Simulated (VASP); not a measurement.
# MgO2 (Pa-3) in VASP: a series of runs, part 2 of 2

VASP 6.6.1. Earlier steps stand in the parts before.

### 3 Single point, PBE

INCAR reads:

```
  ALGO = Normal
  EDIFF = 1E-6
  ENCUT = 520
  GGA = PE
  ISIF = 2
  ISMEAR = 0
  LASPH = T
  LCHARG = F
  LREAL = F
  LWAVE = F
  NELM = 100
  PREC = Accurate
  SIGMA = 0.012
```

KPOINTS reads:

```
k-points
0
Gamma
  6 6 6
```

POSCAR reads:

```
MgO2
1.0
    4.8286124700      0.0000000000      0.0000000000
    0.0000000000      4.8286124700      0.0000000000
    0.0000000000      0.0000000000      4.8286124700
Mg O
4 8
Direct
    0.0000000000      0.0000000000      0.0000000000
    0.5000000000      0.0000000000      0.5000000000
    0.5000000000      0.5000000000      0.0000000000
    0.0000000000      0.5000000000      0.5000000000
    0.5894244400      0.9105755600      0.0894244400
    0.9105755600      0.0894244400      0.5894244400
    0.0894244400      0.5894244400      0.9105755600
    0.4105755600      0.4105755600      0.4105755600
    0.5894244400      0.5894244400      0.5894244400
    0.9105755600      0.4105755600      0.0894244400
    0.0894244400      0.9105755600      0.4105755600
    0.4105755600      0.0894244400      0.9105755600
```

Potentials or basis: VASP PAW PBE potentials, release 64 (Mg, O).

On the command line:

```console
> cat potpaw_PBE.64/Mg/POTCAR potpaw_PBE.64/O/POTCAR > POTCAR
> mpirun -np 1 vasp_std > vasp.out
```

OUTCAR:

```text
EDIFF = 1E-6
   ENCUT = 520
   GGA = PE
   ISIF = 2
   ISMEAR = 0
   LASPH = T
   LREAL = F
   NELM = 100
   PREC = Accurate

 ion  position               nearest neighbor table
   1  0.000  0.000  0.000-   5 2.07   6 2.07   7 2.07  10 2.07  11 2.07  12 2.07   2 3.41   3 3.41
                             4 3.41   2 3.41   4 3.41   3 3.41   4 3.41   4 3.41   2 3.41   3 3.41
   2  0.500  0.000  0.500-   5 2.07   6 2.07   8 2.07   9 2.07  11 2.07  12 2.07   1 3.41   3 3.41
                             4 3.41   1 3.41   3 3.41   3 3.41   4 3.41   3 3.41   1 3.41   4 3.41
   3  0.500  0.500  0.000-   5 2.07   7 2.07   8 2.07   9 2.07  10 2.07  12 2.07   1 3.41   2 3.41
                             4 3.41   2 3.41   4 3.41   1 3.41   2 3.41   2 3.41   1 3.41   4 3.41
   4  0.000  0.500  0.500-   6 2.07   7 2.07   8 2.07   9 2.07  10 2.07  11 2.07   1 3.41   2 3.41
                             3 3.41   1 3.41   3 3.41   1 3.41   2 3.41   1 3.41   2 3.41   3 3.41
   5  0.589  0.911  0.089-  12 1.50   2 2.07   3 2.07   1 2.07
   6  0.911  0.089  0.589-  11 1.50   2 2.07   4 2.07   1 2.07
   7  0.089  0.589  0.911-  10 1.50   3 2.07   4 2.07   1 2.07
   8  0.411  0.411  0.411-   9 1.50   3 2.07   4 2.07   2 2.07
   9  0.589  0.589  0.589-   8 1.50   3 2.07   4 2.07   2 2.07
  10  0.911  0.411  0.089-   7 1.50   3 2.07   4 2.07   1 2.07
  11  0.089  0.911  0.411-   6 1.50   2 2.07   4 2.07   1 2.07
  12  0.411  0.089  0.911-   5 1.50   2 2.07   3 2.07   1 2.07

  LATTYP: Found a simple cubic cell.
 ALAT       =     4.8286124700

  Lattice vectors:

 A1 = (   4.8286124700,   0.0000000000,   0.0000000000)
 A2 = (   0.0000000000,   4.8286124700,   0.0000000000)
 A3 = (   0.0000000000,   0.0000000000,   4.8286124700)

Analysis of symmetry for initial positions (statically):
=====================================================================
 Subroutine PRICEL returns:
 Original cell was already a primitive cell.

 Routine SETGRP: Setting up the symmetry group for a
 simple cubic supercell.

 Subroutine GETGRP returns: Found 24 space group operations
 (whereof  6 operations were pure point group operations)
 out of a pool of 48 trial point group operations.
[... 170 lines left out ...]
  volume of cell :      112.58
 maximum number of plane-waves:      3068
   NGX = 17   NGY = 17   NGZ = 17

 number of electron      56.0000108 magnetization

 Free energy of the ion-electron system (eV)
  ---------------------------------------------------
  ext. energy  EPLUGINS =         0.00000000
  ---------------------------------------------------
  free energy    TOTEN  =       -66.20586364 eV

  energy without entropy =      -66.20586364  energy(sigma->0) =      -66.20586364

 E-fermi :   3.0062     XC(G=0): -10.7868

 val. band max:        2.9457505878   @ k =   0.0000   0.0000   0.0000
 cond. band min:       6.8992118977   @ k =   0.3333   0.1667   0.1667
 fundamental gap:      3.9534613099
 Fermi energy:         3.0061677222

 k-point     1 :       0.0000    0.0000    0.0000
  band No.  band energies     occupation
      1     -18.1871      2.00000
      2     -17.3814      2.00000
      3     -17.3814      2.00000
      4     -17.3814      2.00000
      5     -11.7998      2.00000
      6     -11.7998      2.00000
[... 901 lines left out ...]
     34      12.4931      0.00000
     35      12.4931      0.00000

------------------------ aborting loop because EDIFF is reached ----------------------------------------

  FORCE on cell =-STRESS in cart. coord.  units (eV):
  Direction    XX          YY          ZZ          XY          YZ          ZX
  --------------------------------------------------------------------------------------
  -------------------------------------------------------------------------------------
  Total        3.7207030      3.7207030      3.7207030      0.0000000      0.0000000      0.0000000
  in kB       52.9503130     52.9503130     52.9503130      0.0000000      0.0000000      0.0000000
  external PRESSURE =      52.9503130 kB  Pullay stress =       0.0000000 kB

 VOLUME and BASIS-vectors are now :
 -----------------------------------------------------------------------------
  energy-cutoff  :      520.00
  volume of cell :      112.58
      direct lattice vectors                 reciprocal lattice vectors
     4.828612470  0.000000000  0.000000000     0.207098831  0.000000000  0.000000000
     0.000000000  4.828612470  0.000000000     0.000000000  0.207098831  0.000000000
     0.000000000  0.000000000  4.828612470     0.000000000  0.000000000  0.207098831

 POSITION                                       TOTAL-FORCE (eV/Angst)
 -----------------------------------------------------------------------------------
      0.00000      0.00000      0.00000         0.000000      0.000000      0.000000
      2.41431      0.00000      2.41431         0.000000      0.000000      0.000000
      2.41431      2.41431      0.00000         0.000000      0.000000      0.000000
      0.00000      2.41431      2.41431         0.000000      0.000000      0.000000
      2.84610      4.39682      0.43180         0.049725     -0.049725      0.049725
      4.39682      0.43180      2.84610        -0.049725      0.049725      0.049725
      0.43180      2.84610      4.39682         0.049725      0.049725     -0.049725
      1.98251      1.98251      1.98251        -0.049725     -0.049725     -0.049725
      2.84610      2.84610      2.84610         0.049725      0.049725      0.049725
      4.39682      1.98251      0.43180        -0.049725     -0.049725      0.049725
      0.43180      4.39682      1.98251         0.049725     -0.049725     -0.049725
      1.98251      0.43180      4.39682        -0.049725      0.049725     -0.049725
 -----------------------------------------------------------------------------------
    total drift:                                0.000000      0.000000      0.000000

  FREE ENERGIE OF THE ION-ELECTRON SYSTEM (eV)
  ---------------------------------------------------
  free  energy   TOTEN  =       -66.2058636397 eV

  energy  without entropy=      -66.2058636397  energy(sigma->0) =      -66.20586364
```

OSZICAR:

```text
N       E                     dE             d eps       ncg     rms          rms(c)
DAV:   1     0.347535955921E+03    0.34754E+03   -0.30453E+04  1744   0.151E+03
DAV:   2    -0.489912928685E+02   -0.39653E+03   -0.38742E+03  2170   0.322E+02
DAV:   3    -0.712029113420E+02   -0.22212E+02   -0.22068E+02  2012   0.846E+01
DAV:   4    -0.713980802715E+02   -0.19517E+00   -0.19482E+00  1928   0.852E+00
DAV:   5    -0.714001245214E+02   -0.20442E-02   -0.20435E-02  1966   0.827E-01    0.169E+01
DAV:   6    -0.665981419071E+02    0.48020E+01   -0.13930E+01  1848   0.188E+01    0.744E+00
DAV:   7    -0.662165984347E+02    0.38154E+00   -0.10061E+00  1953   0.576E+00    0.339E+00
DAV:   8    -0.662015432703E+02    0.15055E-01   -0.17627E-01  1992   0.323E+00    0.424E-01
DAV:   9    -0.662056814081E+02   -0.41381E-02   -0.28619E-02  1800   0.944E-01    0.213E-01
DAV:  10    -0.662057519099E+02   -0.70502E-04   -0.28721E-03  2014   0.295E-01    0.493E-02
DAV:  11    -0.662058675307E+02   -0.11562E-03   -0.18240E-04  1986   0.888E-02    0.214E-02
DAV:  12    -0.662058631369E+02    0.43938E-05   -0.63875E-05  1842   0.432E-02    0.356E-03
DAV:  13    -0.662058636397E+02   -0.50275E-06   -0.83098E-07  1196   0.593E-03
   1 F= -.66205864E+02 E0= -.66205864E+02  d E =-.616025E-15
```

stdout:

```text
POSCAR found type information on POSCAR MgO
 POSCAR found :  2 types and      12 ions
 scaLAPACK will be used
 LDA part: xc-table for (Slater+PW92), standard interpolation
 POSCAR, INCAR and KPOINTS ok, starting setup
 FFT: planning ... GRIDC
 FFT: planning ... GRID_SOFT
 FFT: planning ... GRID
 WAVECAR not read
 entering main loop
```

It took 50 s on 1 thread of Intel Xeon Platinum 8488C (Sapphire Rapids), shared host; peak memory 0.23 GiB.

What came out:

```
Free energy            : -66.2059 eV
Pressure               : 5.3 GPa
Largest force          : 0.086 eV/Å
Band gap on the k mesh : 3.95 eV, indirect (least direct gap 4.08 eV)
```

Forces on the atoms (eV/Å):
```
Mg   0.000  0.000  0.000
Mg   0.000  0.000  0.000
Mg   0.000  0.000  0.000
Mg   0.000  0.000  0.000
O    0.050 -0.050  0.050
O   -0.050  0.050  0.050
O    0.050  0.050 -0.050
O   -0.050 -0.050 -0.050
O    0.050  0.050  0.050
O   -0.050 -0.050  0.050
O    0.050 -0.050 -0.050
O   -0.050  0.050 -0.050
```

A k mesh can miss the band edges. As with any semilocal functional, this PBE gap is likely too small.

### 4 Single point, PBE

INCAR reads:

```
PREC = Accurate
ENCUT = 520
EDIFF = 1E-7
ISMEAR = 0
SIGMA = 0.014
LREAL = F
LASPH = T
NELM = 100
ALGO = Normal
ISIF = 2
LWAVE = F
LCHARG = F
GGA = PE
NBANDS = 40
```

KPOINTS reads:

```
Automatic mesh
0
Gamma
  6 6 6
```

POSCAR is that of step 3.

On the command line:

```console
> cat potpaw_PBE.64/Mg/POTCAR potpaw_PBE.64/O/POTCAR > POTCAR
> mpirun -np 1 vasp_std > vasp.out
```

Run time: 49 s. Hardware: 1 thread of Intel Xeon 6975P-C (Granite Rapids), shared host; peak memory 0.24 GiB.

Results (log left out):

| Item | Value |
| --- | --- |
| Free energy | -66.2059 eV |
| Pressure | 5.3 GPa |
| Largest force | 0.086 eV/Å |
| Band gap on the k mesh | 3.95 eV, indirect (least direct gap 4.08 eV) |

Forces in eV/Å, atoms in the order of the input:
```
Mg   0.000  0.000  0.000
Mg   0.000  0.000  0.000
Mg   0.000  0.000  0.000
Mg   0.000  0.000  0.000
O    0.050 -0.050  0.050
O   -0.050  0.050  0.050
O    0.050  0.050 -0.050
O   -0.050 -0.050 -0.050
O    0.050  0.050  0.050
O   -0.050 -0.050  0.050
O    0.050 -0.050 -0.050
O   -0.050  0.050 -0.050
```

Levels at points of the mesh, in eV from the valence-band top:
```csv
k point,band 25,band 26,band 27,band 28,band 29,band 30,band 31,band 32
"(0.00, 0.00, 0.00)",-0.49,-0.49,0.00,0.00,4.57,4.58,4.58,4.58
"(0.50, 0.00, 0.00)",-0.71,-0.71,-0.12,-0.12,4.01,4.01,4.44,4.44
"(0.50, 0.50, 0.00)",-0.49,-0.49,-0.49,-0.49,4.22,4.22,4.22,4.22
"(0.50, 0.50, 0.50)",-0.56,-0.56,-0.56,-0.56,4.51,4.51,4.51,4.51
```

A k mesh can miss the band edges. A hybrid or GW would open this gap; PBE tends to underestimate it.

### 5 For comparison

An earlier run on the cell as given: functional PBEsol; potentials or basis VASP PAW PBE potentials, release 64 (Mg, O); cutoff 520 eV; k mesh 6 × 6 × 6; occupations fermi-dirac, width 0.05 eV; no spin polarisation.

* Pressure: 0.3 GPa
* Largest force: 0.176 eV/Å
* Band gap on the k mesh: 3.85 eV, indirect (least direct gap 3.98 eV)

### 6 Overview

```tsv
task	level	cell	cutoff (eV)	smearing	ladder	gap on the mesh (eV)	pressure (GPa)	largest force (eV/Å)
relaxation of cell and atoms	rev-vdW-DF2	relaxed	600	fermi-dirac 0.05 eV	-	3.82	0.0	0.01
single point	PBE	as given	520	gaussian 0.012 eV	-	3.95	5.3	0.09
single point	PBE	as given	520	gaussian 0.014 eV	-	3.95	5.3	0.09
single point	PBEsol	as given	520	fermi-dirac 0.05 eV	free	3.85	0.3	0.18
```

Alike in all rows: potentials or basis VASP PAW PBE potentials, release 64 (Mg, O); no spin polarisation; k mesh 6 × 6 × 6.

On the cell as given the gap runs from 3.85 eV (PBEsol) to 3.95 eV (PBE). The pressure there spans 0.3 GPa (PBEsol) to 5.3 GPa (PBE); a positive pressure means that this level wants a larger cell, a negative one a smaller.

Caveats: the PAW data sets were made with another functional, which shifts forces and pressure a little (some runs).

Total energies depend on the potentials used, so only differences within one code and one set of settings carry meaning.
